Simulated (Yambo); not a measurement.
# K2Se (Fm-3m) in Yambo: notebook

One crystal, K2Se, is run at these levels: LDA; tasks: optical spectrum, optical spectrum by the Bethe-Salpeter equation, energy-loss spectrum.

Program: Yambo 5.3.0. These are calculated values, not measurements. Logs are shortened: lines on timing, memory, paths and dates and some standing lists are left out, and cuts for length are marked.

## Step 1: The crystal as given

The structure is cubic, space group Fm-3m (No. 225). The conventional cell has a = 7.676 Å, b = 7.676 Å, c = 7.676 Å, α = 90.00°, β = 90.00°, γ = 90.00°. Se (site symmetry m-3m) is surrounded by 8 K at 3.32 Å. Around K (site symmetry -43m) lie 4 Se at 3.32 Å.

## Step 2: Optical spectrum, LDA

optics9.in reads:

```
optics
chi
Chimod= "IP"
% BndsRnXd
 1 | 42 |
%
% LongDrXd
 1 | 1 | 0 |
%
% QpntsRXd
 1 | 1 |
%
% EnRngeXd
 0 | 15 | eV
%
% DmRngeXd
 0.05 | 0.05 | eV
%
ETStpsXd= 300
```

scf.in reads:

```
&CONTROL
  calculation = 'scf'
  prefix = 'pwscf'
  outdir = './tmp'
  pseudo_dir = './pseudo'
/
&SYSTEM
  ibrav = 0
  nat = 3
  ntyp = 2
  ecutwfc = 86
  nbnd = 25
  occupations = 'smearing'
  smearing = 'fd'
  degauss = 0.00367493
  force_symmorphic = .true.
/
&ELECTRONS
  conv_thr = 6d-10
  electron_maxstep = 120
  mixing_beta = 0.5
/
ATOMIC_SPECIES
Se    78.9710 Se.upf
K     39.0983 K.upf
CELL_PARAMETERS bohr
   0.0000000000    7.2527688663    7.2527688663
   7.2527688663    0.0000000000    7.2527688663
   7.2527688663    7.2527688663    0.0000000000
ATOMIC_POSITIONS bohr
Se     0.0000000000    0.0000000000    0.0000000000
K     10.8791532995   10.8791532995   10.8791532995
K      3.6263844332    3.6263844332    3.6263844332
K_POINTS automatic
6 6 6 0 0 0
```

nscf.in reads:

```
&CONTROL
  calculation = 'nscf'
  prefix = 'pwscf'
  outdir = './tmp'
  pseudo_dir = './pseudo'
/
&SYSTEM
  ibrav = 0
  nat = 3
  ntyp = 2
  ecutwfc = 86
  nbnd = 97
  occupations = 'fixed'
  force_symmorphic = .true.
/
&ELECTRONS
  conv_thr = 1d-08
  diago_full_acc = .true.
  diago_thr_init = 1d-06
/
ATOMIC_SPECIES
Se    78.9710 Se.upf
K     39.0983 K.upf
CELL_PARAMETERS bohr
   0.0000000000    7.2527688663    7.2527688663
   7.2527688663    0.0000000000    7.2527688663
   7.2527688663    7.2527688663    0.0000000000
ATOMIC_POSITIONS bohr
Se     0.0000000000    0.0000000000    0.0000000000
K     10.8791532995   10.8791532995   10.8791532995
K      3.6263844332    3.6263844332    3.6263844332
K_POINTS automatic
4 4 4 0 0 0
```

Potentials or basis: PseudoDojo 0.4.1 SR LDA standard.

The run is started by

```
$ OMP_NUM_THREADS=1 pw.x -in scf.in > scf.out
$ OMP_NUM_THREADS=1 pw.x -in nscf.in > nscf.out
$ cd tmp/pwscf.save; p2y; mv SAVE ../..; cd ../..
$ OMP_NUM_THREADS=1 yambo
$ OMP_NUM_THREADS=1 yambo -F optics9.in -J optics9 -C optics9_out
```

Yambo's report:

```text
[... sections 02.01 to 02.04 as in the set-up run ...]

  [02.05] Energies & Occupations
  ==============================

  [X] === General ===
  [X] Electronic Temperature                        :  0.000000  0.000000 [eV K]
  [X] Bosonic    Temperature                        :  0.000000  0.000000 [eV K]
  [X] Finite Temperature mode                       : no
  [X] El. density                                   :  0.30070E+24 [cm-3]
  [X] Fermi Level                                   :  2.683527 [eV]

  [X] === Gaps and Widths ===
  [X] Conduction Band Min                           :  1.895710 [eV]
  [X] Valence Band Max                              :  0.000000 [eV]
  [X] Filled Bands                                  :  17
  [X] Empty Bands                                   :   18   97
  [X] Direct Gap                                    :  2.037357 [eV]
  [X] Direct Gap localized at k                     :  1
  [X] Indirect Gap                                  :  1.895710 [eV]
  [X] Indirect Gap between kpts                     :   7   1
  [X] Last valence band width                       :  0.141647 [eV]
  [X] 1st conduction band width                     :  2.374764 [eV]

 [03] Transferred momenta grid and indexing
 ==========================================

 IBZ Q-points                                      :   8
 BZ  Q-points                                      :   64

 K/Q-points units:
 rlu = crystal or reduced units; cc = cartesian coordinates; iku = interal k-units

 Q [1]          [rlu]:  0.000000  0.000000  0.000000
 Q [2]          [rlu]: -0.62467E-17 -0.62467E-17  0.25000
 Q [3]          [rlu]:  0.12493E-16  0.12493E-16 -0.50000
 Q [4]          [rlu]: -0.94017E-18  0.25000      0.25000
 Q [5]          [rlu]: -0.62467E-17  0.25000      0.50000
 Q [6]          [rlu]:  0.12493E-16  0.25000     -0.25000
 Q [7]          [rlu]:  0.18803E-17 -0.50000     -0.50000
 Q [8]          [rlu]:  0.250000 -0.500000 -0.250000

 [WARNING] [Xd] User bands 1-42 break level degeneracy

 [04] Dipoles
 ============

  [04.01] Setup: observables and procedures
  =========================================

  [WARNING] [x,Vnl] slows the Dipoles computation. To neglect it rename the ns.kb_pp file
  [WF-Oscillators/G space/Transverse up loader] Normalization (few states)  min/max  :  0.37054E-17   1.0000

  [WR./optics9//ndb.dipoles]------------------------------------------------------
   Brillouin Zone Q/K grids (IBZ/BZ)                :    8   64    8   64
   RL vectors                                       :  11935 [WF]
   Fragmentation                                    : yes
   Electronic Temperature                           :  0.000000 [K]
   Bosonic    Temperature                           :  0.000000 [K]
   DIP band range                                   :    1   42
   DIP band range limits                            :  17  18
   DIP e/h energy range                             : -1.000000 -1.000000 [eV]
   RL vectors in the sum                            :  11935
   [r,Vnl] included                                 : yes
   Bands ordered                                    : yes
   Direct v evaluation                              : no
   Approach used                                    : G-space v
   Dipoles computed                                 : R V P [G-space]
   Wavefunctions                                    : Slater exchange(X)+Perdew & Wang(C)

  [WARNING] [r,Vnl^pseudo] included in position and velocity dipoles.

  [WARNING] In case H contains other non local terms, these are neglected

 [05] Optics
 ===========

 [X-CG] R(p) Tot o/o(of R):   1781  27200    100
```

Wall time 2.3 min (1 thread of Arm Neoverse V2, shared host); peak memory 0.28 GiB.

Results:

- Band gap on the k mesh, mean-field level: 1.90 eV, indirect (least direct gap 2.04 eV)
- Electronic dielectric constant along the field: 4.01

Dielectric function (along the field direction of the input):
| energy (eV) | real part | imaginary part |
| --- | --- | --- |
| 0.25 | 4.02 | 0.03 |
| 0.60 | 4.08 | 0.03 |
| 1.00 | 4.21 | 0.04 |
| 1.35 | 4.42 | 0.06 |
| 1.76 | 5.05 | 0.17 |
| 2.11 | 2.72 | 1.46 |
| 2.51 | 4.90 | 0.19 |
| 2.86 | 6.82 | 0.58 |
| 3.26 | 4.41 | 2.36 |
| 3.61 | 5.69 | 2.09 |
| 4.01 | 3.89 | 3.26 |
| 4.36 | -0.12 | 3.25 |
| 4.77 | 6.29 | 4.69 |
| 5.17 | 1.74 | 4.34 |
| 5.52 | 1.10 | 2.94 |
| 5.92 | -0.82 | 4.89 |
| 6.27 | -1.30 | 1.09 |
| 6.67 | 1.61 | 2.43 |
| 7.02 | 1.42 | 1.44 |
| 7.42 | -0.83 | 1.95 |
| 7.78 | -0.87 | 5.70 |
| 8.18 | 1.15 | 2.37 |
| 8.53 | -1.34 | 3.01 |
| 8.93 | -0.64 | 0.80 |
| 9.28 | 0.20 | 0.57 |
| 9.68 | 0.13 | 1.05 |
| 10.08 | 0.75 | 0.21 |
| 10.43 | 1.12 | 0.12 |
| 10.84 | 1.44 | 1.04 |
| 11.19 | 0.91 | 2.01 |
| 11.59 | 0.11 | 0.94 |
| 11.94 | 0.83 | 0.69 |
| 12.34 | 0.48 | 0.55 |
| 12.69 | 0.71 | 0.87 |
| 13.09 | 0.47 | 0.38 |
| 13.44 | 0.74 | 0.68 |
| 13.85 | 0.83 | 0.42 |
| 14.20 | 0.91 | 0.46 |
| 14.60 | 0.79 | 0.14 |
| 15.00 | 1.08 | 0.16 |

Caveat: spectra need much finer meshes, so this one isn't converged; independent-particle spectra lack excitons.

## Step 3: Optical spectrum, LDA

optics10.in reads:

```
optics
chi
Chimod= "HARTREE"
% BndsRnXd
 1 | 42 |
%
NGsBlkXd= 2 Ry
% LongDrXd
 0 | 0 | 1 |
%
% QpntsRXd
 1 | 1 |
%
% EnRngeXd
 0 | 10 | eV
%
% DmRngeXd
 0.1 | 0.1 | eV
%
ETStpsXd= 150
% XfnQP_E
 2.31 | 1.0 | 1.0 |
%
```

scf.in is that of step 2.

nscf.in is that of step 2.

Potentials or basis: PseudoDojo 0.4.1 SR LDA standard.

The run is started by

```
$ OMP_NUM_THREADS=1 pw.x -in scf.in > scf.out
$ OMP_NUM_THREADS=1 pw.x -in nscf.in > nscf.out
$ cd tmp/pwscf.save; p2y; mv SAVE ../..; cd ../..
$ OMP_NUM_THREADS=1 yambo
$ OMP_NUM_THREADS=1 yambo -F optics10.in -J optics10 -C optics10_out
```

Yambo's report:

```text
[... sections 02.01 to 02.04 as in the set-up run ...]

  [02.05] Energies & Occupations
  ==============================

  [X] === General ===
  [X] Electronic Temperature                        :  0.000000  0.000000 [eV K]
  [X] Bosonic    Temperature                        :  0.000000  0.000000 [eV K]
  [X] Finite Temperature mode                       : no
  [X] El. density                                   :  0.30070E+24 [cm-3]
  [X] Fermi Level                                   :  2.683527 [eV]

  [X] === Gaps and Widths ===
  [X] Conduction Band Min                           :  1.895710 [eV]
  [X] Valence Band Max                              :  0.000000 [eV]
  [X] Filled Bands                                  :  17
  [X] Empty Bands                                   :   18   97
  [X] Direct Gap                                    :  2.037357 [eV]
  [X] Direct Gap localized at k                     :  1
  [X] Indirect Gap                                  :  1.895710 [eV]
  [X] Indirect Gap between kpts                     :   7   1
  [X] Last valence band width                       :  0.141647 [eV]
  [X] 1st conduction band width                     :  2.374764 [eV]

 [03] Transferred momenta grid and indexing
[... 99 lines left out ...]
 ============

  [05.01] Setup: observables and procedures
  =========================================

  [WARNING] [x,Vnl] slows the Dipoles computation. To neglect it rename the ns.kb_pp file
  [WF-Oscillators/G space/Transverse up loader] Normalization (few states)  min/max  :  0.37054E-17   1.0000

  [WR./optics10//ndb.dipoles]-----------------------------------------------------
   Brillouin Zone Q/K grids (IBZ/BZ)                :    8   64    8   64
   RL vectors                                       :  11935 [WF]
   Fragmentation                                    : yes
   Electronic Temperature                           :  0.000000 [K]
   Bosonic    Temperature                           :  0.000000 [K]
   DIP band range                                   :    1   42
   DIP band range limits                            :  17  18
   DIP e/h energy range                             : -1.000000 -1.000000 [eV]
   RL vectors in the sum                            :  11935
   [r,Vnl] included                                 : yes
   Bands ordered                                    : yes
   Direct v evaluation                              : no
   Approach used                                    : G-space v
   Dipoles computed                                 : R V P [G-space]
   Wavefunctions                                    : Slater exchange(X)+Perdew & Wang(C)

  [WARNING] [r,Vnl^pseudo] included in position and velocity dipoles.

  [WARNING] In case H contains other non local terms, these are neglected

 [06] Optics
 ===========

 [X-CG] R(p) Tot o/o(of R):   1781  27200    100
```

Wall time 2.3 min (1 thread of Arm Neoverse V2, shared host); peak memory 0.44 GiB.

Results:

```yaml
Band_gap_on_the_k_mesh_mean-field_level: 1.90 eV, indirect (least direct gap 2.04 eV)
Electronic_dielectric_constant_along_the_field: 2.64
Electronic_dielectric_constant_along_the_field_independent_particles: 3.08
```

Dielectric function (along the field direction of the input):
```
energy (eV)  real part  imaginary part
       0.27       2.65            0.02
       0.60       2.65            0.02
       0.94       2.67            0.02
       1.28       2.69            0.02
       1.61       2.72            0.02
       1.95       2.76            0.02
       2.28       2.81            0.03
       2.62       2.88            0.03
       2.95       2.97            0.04
       3.29       3.09            0.05
       3.62       3.27            0.08
       3.96       3.60            0.17
       4.30       4.13            1.47
       4.63       3.08            0.33
       4.97       3.95            0.33
       5.30       5.56            1.89
       5.64       2.88            2.59
       5.97       3.27            1.47
       6.31       2.94            2.03
       6.64       2.18            3.48
       6.98       3.37            1.42
       7.32       2.12            4.19
       7.65       2.08            2.29
       7.99       1.69            2.92
       8.32       1.60            2.38
       8.66      -0.24            1.98
       8.99       1.17            1.61
       9.33       1.41            1.46
       9.66       1.76            2.22
      10.00       1.75            2.03
```

Caveat: the scissor is the correction of the direct gap in an earlier G0W0 run on the same states; spectra need much finer meshes, so this one isn't converged; these spectra lack excitons. A hybrid or GW would open this gap; LDA tends to underestimate it.

(Part 1 of 2 ends here.)
